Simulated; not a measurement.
CrB4: equation of state with PBEsol

Crystal: CrB4.

```
Cr B
1.0
    -1.43585    2.37410    2.74280
     1.43585   -2.37410    2.74280
     1.43585    2.37410   -2.74280
Cr B
1 4
Direct
  0.00000 0.00000 0.00000
  0.53740 0.34410 0.19330
  0.46260 0.65590 0.80670
  0.84920 0.65590 0.19330
  0.15080 0.34410 0.80670
```

```
Program             : unnamed code
Task                : equation of state
Functional          : PBEsol
Potentials or basis : built-in PAW
Cutoff              : 420 eV
Density cutoff      : 1680 eV
k mesh              : 11 × 11 × 11
Occupations         : fermi-dirac, width 0.05 eV
Spin                : collinear spin, ferromagnetic start
Starting moments    : [3.0, 0.0, 0.0, 0.0, 0.0] μB
```

| Item | Value |
| --- | --- |
| Equilibrium volume | 7.29 Å³/atom |
| Bulk modulus at fixed shape and positions | 297 GPa |
| Pressure derivative of the bulk modulus | 3.8 |

Energy against volume, from the lowest point:
```tsv
volume (Å³/atom)	energy (meV/atom)
7.031	8.89
7.181	1.38
7.330	0.00
7.480	4.16
7.629	13.36
7.779	27.12
7.929	45.02
```

All runs of the series together: 2.1 min on 2 threads of Intel(R) Xeon(R) Platinum 8488C (Sapphire Rapids) (shared host).

Caveat: the cell was scaled at fixed shape and fractional positions, which overstates the stiffness of a crystal with free parameters, most of all of layers and chains.
